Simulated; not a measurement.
Space group Pm-3m (No. 221). a = 4.025 Å, b = 4.025 Å, c = 4.025 Å, α = 90.00°, β = 90.00°, γ = 90.00°
```
atom site symmetry x y z
   K    1a m-3m  0.0000  0.0000  0.0000
  Mg    1b m-3m  0.5000  0.5000  0.5000
   H    3c    4/mm.m  0.0000  0.5000  0.5000
```

Equation of state of this KMgH₃ structure (not necessarily the ground state), with shape and atoms relaxed at each volume where symmetry leaves them free. Computed with DFT PBE, scalar-relativistic, plane waves, PAW.

Plane waves to 420 eV, a k mesh through Γ of 8×8×8 on the computed 5-atom cell and Gaussian smearing (0.02 eV); no spin polarisation.

```tsv
V (Å³/atom)	E − E(largest V) (meV/atom)	P (GPa)	gap on mesh (eV)
11.477	11.92	5.55	2.91
11.868	0.51	3.84	2.78
12.259	-7.02	2.36	2.67
12.650	-11.18	1.08	2.56
13.042	-12.42	-0.04	2.45
13.433	-11.12	-1.00	2.35
13.824	-7.62	-1.85	2.26
14.346	0.00	-2.80	2.14
```

Task: Fit a third-order Birch–Murnaghan equation to E(V).

Result: V0 = 13.03 Å³/atom, B0 = 35 GPa, B0' = 3.7.

Run times: 8 of the runs behind this (inputs of 5 atoms) took 1.2 to 4.3 s of wall time each (median 3.8 s), on 1 to 4 threads of Intel Xeon Platinum 8488C (Sapphire Rapids), where recorded. Some hosts were shared, so the times are rough. The program was a development build.
